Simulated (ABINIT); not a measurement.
# CrB (Cmcm) in ABINIT: notebook

One crystal, CrB, is run at these levels: LDA+U; tasks: single point.

Everything below comes from runs of ABINIT 10.8.3 (patched build). Logs are shortened: lines on timing, memory, paths and dates and some standing lists are left out, and cuts for length are marked. The log counts tension as positive stress, the text compression.

## Step 1: Starting point

The structure is orthorhombic, space group Cmcm (No. 63). The conventional cell has a = 2.969 Å, b = 7.858 Å, c = 2.932 Å, α = 90.00°, β = 90.00°, γ = 90.00°. Around Cr (site symmetry m2m) lie 7 B at 2.18 to 2.28 Å. B (site symmetry m2m) is surrounded by 2 B at 1.79 Å.

## Step 2: Single point, LDA+U, collinear spin, ferromagnetic start

Contents of run.abi:

```
pp_dirpath "./"
pseudos "Cr.GGA_PBE-JTH.xml, B.GGA_PBE-JTH.xml"

acell 3*1.0 Angstrom
rprim
     1.4845000000    -3.9290000000     0.0000000000
     1.4845000000     3.9290000000     0.0000000000
     0.0000000000     0.0000000000     2.9320000000
ntypat 2
znucl 24 5
natom 4
typat 1 1 2 2
xred
     0.1445000000     0.8555000000     0.2500000000
     0.8555000000     0.1445000000     0.7500000000
     0.4350000000     0.5650000000     0.2500000000
     0.5650000000     0.4350000000     0.7500000000
chkprim 0
chksymtnons 0
tolsym 1.0e-6

ecut 23.0
pawecutdg 45.0

kptopt 1
ngkpt 6 6 5
nshiftk 1
shiftk 0.0 0.0 0.0

ixc 7

nband 23
occopt 3
tsmear 0.05 eV

nsppol 2
spinat
     0.0000000000     0.0000000000     3.0000000000
     0.0000000000     0.0000000000     3.0000000000
     0.0000000000     0.0000000000     0.0000000000
     0.0000000000     0.0000000000     0.0000000000

usepawu 1
lpawu 2 -1
upawu 0.0 0.0 eV
jpawu 0.0 0.0 eV

nstep 100
tolvrs 1.0e-9

iomode 3
prtwf 0
prtden 0
prteig 0
prtebands 0
```

Potentials or basis: JTH PAW PBE v2.0.

The run is started by

```sh
abinit run.abi > log 2>&1
```

run.abo:

```text
.Version 10.8.3 of ABINIT
 Symmetries : space group Cm c m (# 63); Bravais oC (1-face-center ortho.)
================================================================================
 Values of the parameters that define the memory need of the present run
     intxc =       0    ionmov =       0      iscf =      17    lmnmax =      18
     lnmax =       6     mgfft =      36  mpssoang =       3    mqgrid =    3001
     natom =       4  nloc_mem =       2    nspden =       2   nspinor =       1
    nsppol =       2      nsym =       8    n1xccc =       1    ntypat =       2
    occopt =       3   xclevel =       1
       mpw =        1233          nfft =       31104          nkpt =          39
 PAW method is used; the additional fine FFT grid is defined by:
   mgfftf=        48    nfftf =     82944
================================================================================
================================================================================

--------------------------------------------------------------------------------
------------- Echo of variables that govern the present computation ------------
--------------------------------------------------------------------------------
 -outvars: echo values of preprocessed input variables --------
            acell      1.8897261259E+00  1.8897261259E+00  1.8897261259E+00 Bohr
              amu      5.19961000E+01  1.08110000E+01
          chkprim           0
      chksymtnons           0
             ecut      2.30000000E+01 Hartree
              ixc           7
         kptrlatt        6    0    0      0    6    0      0    0    5
          kptrlen      2.77033850E+01
            lpawu           2      -1
            natom           4
            nband          23
            ngfft          36      36      24
          ngfftdg          48      48      36
             nkpt          39
           nspden           2
           nsppol           2
            nstep         100
             nsym           8
           ntypat           2
           occopt           3
        pawecutdg      4.50000000E+01 Hartree
           prtden           0
        prtebands           0
           prteig           0
            prtwf           0
            rprim      1.4845000000E+00 -3.9290000000E+00  0.0000000000E+00
                       1.4845000000E+00  3.9290000000E+00  0.0000000000E+00
                       0.0000000000E+00  0.0000000000E+00  2.9320000000E+00
          spgroup          63
           spinat      0.0000000000E+00  0.0000000000E+00  3.0000000000E+00
                       0.0000000000E+00  0.0000000000E+00  3.0000000000E+00
                       0.0000000000E+00  0.0000000000E+00  0.0000000000E+00
                       0.0000000000E+00  0.0000000000E+00  0.0000000000E+00
           tolsym      1.00000000E-06
           tolvrs      1.00000000E-09
           tsmear      1.83746611E-03 Hartree
            typat      1  1  2  2
[... 248 lines left out ...]
  -0.09561    0.13099    0.24698    0.25622    0.26527    0.27237    0.32214    0.35768
   0.37659    0.38164    0.39903    0.40767    0.42832    0.52964    0.56176
      occupation numbers for kpt#   1
   1.00000    1.00000    1.00000    1.00000    1.00000    1.00000    1.00000    1.00000
   1.00000    1.00000    1.00000    1.00000    1.00000    1.00000    1.00000    1.00000
   0.99332    0.90489    0.00074    0.00001    0.00000    0.00000    0.00000
 prteigrs : prtvol=0 or 1, do not print more k-points.

 Eigenvalues (hartree) for nkpt=  39  k points, SPIN DOWN:
 kpt#   1, nband= 23, wtk=  0.00556, kpt=  0.0000  0.0000  0.0000 (reduced coord)
  -2.23707   -2.23305   -1.20140   -1.19559   -1.19550   -1.19137   -1.18786   -1.18654
  -0.09561    0.13099    0.24698    0.25622    0.26527    0.27237    0.32214    0.35768
   0.37659    0.38164    0.39903    0.40767    0.42833    0.52964    0.56176
      occupation numbers for kpt#   1
   1.00000    1.00000    1.00000    1.00000    1.00000    1.00000    1.00000    1.00000
   1.00000    1.00000    1.00000    1.00000    1.00000    1.00000    1.00000    1.00000
   0.99331    0.90489    0.00074    0.00001    0.00000    0.00000    0.00000
 prteigrs : prtvol=0 or 1, do not print more k-points.

--- !EnergyTerms
iteration_state     : {dtset: 1, }
comment             : Components of total free energy in Hartree
kinetic             :  3.32424223341867E+01
hartree             :  3.73458501890520E+01
xc                  : -1.14696940087502E+01
Ewald energy        : -1.33815340141637E+02
psp_core            :  9.19451642493548E+00
local_psp           : -1.05118955467145E+02
PAW spherical_terms : -1.02079852306144E+01
internal            : -1.80829185899972E+02
'-kT*entropy'       : -9.82129602605656E-04
total_energy        : -1.80830168029575E+02
total_energy_eV     : -4.92063954717840E+03
...

--- !EnergyTermsDC
iteration_state     : {dtset: 1, }
comment             : '"Double-counting" decomposition of free energy'
band_energy         : -1.91662792600298E+01
Ewald energy        : -1.33815340141637E+02
psp_core            :  9.19451642493548E+00
xc_dc               : -3.39318930971198E+01
PAW spherical_terms : -3.11018900002250E+00
internal            : -1.80829185073873E+02
'-kT*entropy'       : -9.82129602605656E-04
total_energy_dc     : -1.80830167203476E+02
total_energy_dc_eV  : -4.92063952469911E+03
...

--- !EnergyTermsWithPAWCore
iteration_state     : {dtset: 1, }
comment             : 'Components of total free energy, including PAW core contributions'
Total energy        : -2.14705758688029E+03
Total energy DC     : -2.14705758605420E+03
Total energy (eV)   : -5.84244132889636E+04
Total energy DC (eV): -5.84244132664843E+04
...

 Cartesian components of stress tensor (hartree/bohr^3)
  sigma(1 1)=  7.86128713E-04  sigma(3 2)=  0.00000000E+00
  sigma(2 2)=  6.61560586E-04  sigma(3 1)=  0.00000000E+00
  sigma(3 3)=  6.33274585E-04  sigma(2 1)=  0.00000000E+00

-Cartesian components of stress tensor (GPa)         [Pressure= -2.0408E+01 GPa]
- sigma(1 1)=  2.31287052E+01  sigma(3 2)=  0.00000000E+00
- sigma(2 2)=  1.94637844E+01  sigma(3 1)=  0.00000000E+00
- sigma(3 3)=  1.86315815E+01  sigma(2 1)=  0.00000000E+00

== END DATASET(S) ==============================================================
================================================================================

 -outvars: echo values of variables after computation  --------
            acell      1.8897261259E+00  1.8897261259E+00  1.8897261259E+00 Bohr
           etotal     -1.8083016720E+02
            fcart      1.0686766312E-19  1.6555337554E-03 -0.0000000000E+00
                       4.7725824599E-20 -1.6555337554E-03 -0.0000000000E+00
                      -2.5353368745E-19 -1.1128986571E-03 -0.0000000000E+00
                       9.8940199734E-20  1.1128986571E-03 -0.0000000000E+00
            rprim      1.4845000000E+00 -3.9290000000E+00  0.0000000000E+00
                       1.4845000000E+00  3.9290000000E+00  0.0000000000E+00
                       0.0000000000E+00  0.0000000000E+00  2.9320000000E+00
           strten      7.8612871263E-04  6.6156058605E-04  6.3327458469E-04
                       0.0000000000E+00  0.0000000000E+00  0.0000000000E+00
           xangst      1.4845000000E+00  2.7935190000E+00  7.3300000000E-01
                       1.4845000000E+00 -2.7935190000E+00  2.1990000000E+00
                       1.4845000000E+00  5.1077000000E-01  7.3300000000E-01
                       1.4845000000E+00 -5.1077000000E-01  2.1990000000E+00
             xred      1.4450000000E-01  8.5550000000E-01  2.5000000000E-01
                       8.5550000000E-01  1.4450000000E-01  7.5000000000E-01
                       4.3500000000E-01  5.6500000000E-01  2.5000000000E-01
                       5.6500000000E-01  4.3500000000E-01  7.5000000000E-01
 Calculation completed.
```

It took 2.4 min on 1 thread of Arm Neoverse V1, shared host; peak memory 0.15 GiB.

Results:

```yaml
Free_energy: -4920.6395 eV
Pressure: -20.4 GPa
Largest_force: 0.085 eV/Å
Band_gap_on_the_k_mesh: none (metal or under the smearing width)
Net_moment: 0.00 μB per cell
```

Forces on the atoms (eV/Å):
```
Cr   0.000  0.085  0.000
Cr   0.000 -0.085  0.000
B    0.000 -0.057  0.000
B    0.000  0.057  0.000
```

Stress tensor (GPa, compression positive):
```
-23.13   0.00   0.00
  0.00 -19.46   0.00
  0.00   0.00 -18.63
```

Levels at points of the mesh, in eV from the Fermi level:
Spin up:
| k point | band 13 | band 14 | band 15 | band 16 | band 17 | band 18 | band 19 | band 20 | band 21 | band 22 |
| --- | --- | --- | --- | --- | --- | --- | --- | --- | --- | --- |
| (0.00, 0.00, 0.00) | -3.28 | -3.09 | -1.73 | -0.76 | -0.25 | -0.11 | 0.36 | 0.60 | 1.16 | 3.91 |
| (0.50, 0.00, 0.00) | -4.19 | -2.94 | -1.96 | -1.42 | -0.29 | -0.13 | 0.70 | 0.83 | 1.00 | 3.66 |
| (0.50, 0.50, 0.00) | -3.36 | -3.07 | -2.09 | -0.60 | -0.19 | 0.42 | 0.75 | 0.89 | 1.35 | 2.52 |
Spin down:
| k point | band 14 | band 15 | band 16 | band 17 | band 18 | band 19 | band 20 | band 21 |
| --- | --- | --- | --- | --- | --- | --- | --- | --- |
| (0.00, 0.00, 0.00) | -3.09 | -1.73 | -0.76 | -0.25 | -0.11 | 0.36 | 0.60 | 1.16 |
| (0.50, 0.00, 0.00) | -2.94 | -1.96 | -1.42 | -0.29 | -0.13 | 0.70 | 0.83 | 1.00 |
| (0.50, 0.50, 0.00) | -3.07 | -2.09 | -0.60 | -0.19 | 0.42 | 0.75 | 0.89 | 1.35 |

Eigenvalues of the final occupation matrices:
```tsv
site	spin	trace	eigenvalues
atom 1	1	1.88	0.30 0.34 0.39 0.42 0.44
atom 1	2	1.88	0.30 0.34 0.39 0.42 0.44
atom 2	1	1.88	0.30 0.34 0.39 0.42 0.44
atom 2	2	1.88	0.30 0.34 0.39 0.42 0.44
```

Caveat: the k mesh is coarse (spacing up to 0.43 Å⁻¹), so the values aren't converged; the starting moments collapsed, and a magnetic state may lie lower; the PAW data sets were made with another functional, which shifts forces and pressure a little; the U is typed as a test and isn't derived for this compound; the atomic spheres overlap. The state reached can hang on the start; a lower one may exist.

## Step 3: Single point, LDA+U, collinear spin, ferromagnetic start

Edit run.abi of step 2 so:

```diff
@@ -44,3 +44,3 @@
 lpawu 2 -1
-upawu 0.0 0.0 eV
+upawu 4.0 0.0 eV
 jpawu 0.0 0.0 eV
```

Potentials or basis: JTH PAW PBE v2.0.

The run is started by

```sh
abinit run.abi > log 2>&1
```

Wall time 3.2 min (1 thread of Arm Neoverse V1, shared host); peak memory 0.15 GiB.

The run converged. Its results:

```
Free energy            : -4911.6148 eV
Pressure               : -6.5 GPa
Largest force          : 0.223 eV/Å
Band gap on the k mesh : none (metal or under the smearing width)
Net moment             : 2.43 μB per cell
Site moments           : Cr +1.32; B -0.11 μB
```

Forces in eV/Å, atoms in the order of the input:
```
Cr   0.000  0.223  0.000
Cr   0.000 -0.223  0.000
B    0.000  0.084  0.000
B    0.000 -0.084  0.000
```

Stress tensor (GPa, compression positive):
```
-11.38   0.00   0.00
  0.00  -3.67   0.00
  0.00   0.00  -4.46
```

Levels at points of the mesh, in eV from the Fermi level:
Spin up:
| k point | band 16 | band 17 | band 18 | band 19 | band 20 | band 21 |
| --- | --- | --- | --- | --- | --- | --- |
| (0.00, 0.00, 0.00) | -1.53 | -1.21 | -0.61 | -0.47 | -0.14 | 0.99 |
| (0.50, 0.00, 0.00) | -2.19 | -1.24 | -0.52 | 0.67 | 0.94 | 1.14 |
| (0.50, 0.50, 0.00) | -1.53 | -0.36 | -0.25 | -0.16 | 0.11 | 1.09 |
Spin down:
```
           k point  band 13  band 14  band 15  band 16  band 17  band 18  band 19  band 20
(0.00, 0.00, 0.00)    -2.65    -2.48    -0.64     0.63     0.73     1.04     1.67     2.53
(0.50, 0.00, 0.00)    -3.69    -1.98    -0.87    -0.15     1.13     1.39     2.09     2.18
(0.50, 0.50, 0.00)    -2.33    -2.32    -0.85     0.66     1.11     2.06     2.07     2.12
```

Eigenvalues of the final occupation matrices:
```tsv
site	spin	trace	eigenvalues
atom 1	1	2.53	0.26 0.43 0.59 0.60 0.66
atom 1	2	1.20	0.17 0.21 0.24 0.28 0.29
atom 2	1	2.53	0.26 0.43 0.59 0.60 0.66
atom 2	2	1.20	0.17 0.21 0.24 0.28 0.29
```

Caveat: the k mesh is coarse (spacing up to 0.43 Å⁻¹), so the values aren't converged; the PAW data sets were made with another functional, which shifts forces and pressure a little; the U is typed as a test and isn't derived for this compound; the atomic spheres overlap. The state reached can hang on the start; a lower one may exist.

## Step 4: Single point, LDA+U, collinear spin, ferromagnetic start

Edit run.abi of step 3 so:

```diff
@@ -44,3 +44,3 @@
 lpawu 2 -1
-upawu 4.0 0.0 eV
+upawu 6.0 0.0 eV
 jpawu 0.0 0.0 eV
```

Potentials or basis: JTH PAW PBE v2.0.

The run is started by

```sh
abinit run.abi > log 2>&1
```

run.abo:

```text
.Version 10.8.3 of ABINIT
 Symmetries : space group Cm c m (# 63); Bravais oC (1-face-center ortho.)
================================================================================
 Values of the parameters that define the memory need of the present run
     intxc =       0    ionmov =       0      iscf =      17    lmnmax =      18
     lnmax =       6     mgfft =      36  mpssoang =       3    mqgrid =    3001
     natom =       4  nloc_mem =       2    nspden =       2   nspinor =       1
    nsppol =       2      nsym =       8    n1xccc =       1    ntypat =       2
    occopt =       3   xclevel =       1
       mpw =        1233          nfft =       31104          nkpt =          39
 PAW method is used; the additional fine FFT grid is defined by:
   mgfftf=        48    nfftf =     82944
================================================================================
================================================================================

[... 368 lines left out ...]

 -outvars: echo values of variables after computation  --------
            acell      1.8897261259E+00  1.8897261259E+00  1.8897261259E+00 Bohr
           etotal     -1.8036476889E+02
            fcart     -1.5336064564E-18  1.0492943698E-02 -0.0000000000E+00
                      -1.4378649213E-18 -1.0492943698E-02 -0.0000000000E+00
                       6.2775090084E-19 -9.4034857797E-03 -0.0000000000E+00
                       2.3437204769E-18  9.4034857797E-03 -0.0000000000E+00
            rprim      1.4845000000E+00 -3.9290000000E+00  0.0000000000E+00
                       1.4845000000E+00  3.9290000000E+00  0.0000000000E+00
                       0.0000000000E+00  0.0000000000E+00  2.9320000000E+00
           strten     -1.4001337532E-03 -6.2576567941E-04 -9.8632719839E-04
                       0.0000000000E+00  0.0000000000E+00  0.0000000000E+00
           xangst      1.4845000000E+00  2.7935190000E+00  7.3300000000E-01
                       1.4845000000E+00 -2.7935190000E+00  2.1990000000E+00
                       1.4845000000E+00  5.1077000000E-01  7.3300000000E-01
                       1.4845000000E+00 -5.1077000000E-01  2.1990000000E+00
             xred      1.4450000000E-01  8.5550000000E-01  2.5000000000E-01
                       8.5550000000E-01  1.4450000000E-01  7.5000000000E-01
                       4.3500000000E-01  5.6500000000E-01  2.5000000000E-01
                       5.6500000000E-01  4.3500000000E-01  7.5000000000E-01
 Calculation completed.
```

It took 3.2 min on 1 thread of Arm Neoverse V1, shared host; peak memory 0.15 GiB.

What came out:

```yaml
Free_energy: -4907.9754 eV
Pressure: 29.5 GPa
Largest_force: 0.540 eV/Å
Band_gap_on_the_k_mesh: none (metal or under the smearing width)
Net_moment: 5.51 μB per cell
Site_moments: Cr +2.80; B -0.20 μB
```

Forces on the atoms (eV/Å):
```
Cr   0.000  0.540  0.000
Cr   0.000 -0.540  0.000
B    0.000 -0.484  0.000
B    0.000  0.484  0.000
```

Levels at points of the mesh, in eV from the Fermi level:
Spin up:
```tsv
k point	band 17	band 18	band 19	band 20	band 21	band 22	band 23
(0.00, 0.00, 0.00)	-1.39	-1.37	-0.74	-0.33	0.53	2.75	4.20
(0.50, 0.00, 0.00)	-1.89	-1.14	-1.04	-0.88	0.20	3.01	3.41
(0.50, 0.50, 0.00)	-1.48	-0.90	-0.47	-0.38	1.00	2.30	5.30
```
Spin down:
| k point | band 12 | band 13 | band 14 | band 15 | band 16 | band 17 |
| --- | --- | --- | --- | --- | --- | --- |
| (0.00, 0.00, 0.00) | -2.15 | -1.90 | -0.88 | 1.41 | 2.55 | 2.69 |
| (0.50, 0.00, 0.00) | -3.45 | -2.93 | -1.19 | 1.06 | 1.42 | 3.23 |
| (0.50, 0.50, 0.00) | -1.78 | -1.52 | -0.59 | 0.74 | 3.04 | 3.46 |

Eigenvalues of the final occupation matrices:
```
  site  spin  trace               eigenvalues
atom 1     1   3.31  0.50 0.61 0.63 0.75 0.82
atom 1     2   0.50  0.07 0.08 0.09 0.11 0.14
atom 2     1   3.31  0.50 0.61 0.63 0.75 0.82
atom 2     2   0.50  0.07 0.08 0.09 0.11 0.14
```

Caveat: the k mesh is coarse (spacing up to 0.43 Å⁻¹), so the values aren't converged; the pressure on the cell as given is tens of GPa; the PAW data sets were made with another functional, which shifts forces and pressure a little; the U is typed as a test and isn't derived for this compound; the atomic spheres overlap. The state reached can hang on the start; a lower one may exist.

(Part 1 of 2 ends here.)
